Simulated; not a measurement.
The system is SnS.

```xyz
2
Lattice="0.0000 2.9000 2.9000 2.9000 0.0000 2.9000 2.9000 2.9000 0.0000" Properties=species:S:1:pos:R:3 pbc="T T T"
Sn    2.9000    2.9000    2.9000
S     0.0000    0.0000    0.0000
```

Measurements of this composition are mostly on another form, of space group No. 62.

Base run:

```yaml
Program: an electronic-structure code
Functional: LDA
Potentials_or_basis: all-electron LAPW, scalar-relativistic
Cutoff: 182 eV (chosen from the basis error)
Basis_error_allowed: 0.001 eV/atom
k_mesh: 8 × 8 × 8
Occupations: fermi-dirac, width 0.05 eV
Spin: no spin polarisation
```

Its results: pressure -3.4 GPa.

Question: The run is repeated on the same cell with these changes: functional from LDA to PBEsol. What comes out?

Answer: Pressure -1.8 GPa.

PBEsol binds less tightly than LDA, so the same cell stands under more pressure.

Timing: of two timed runs behind this (inputs of 2 atoms), the shorter took 8.5 s of wall time and the longer 8.7 s, on one thread of Arm Neoverse V2. The hosts were shared, so the times are rough. The program was a development build.
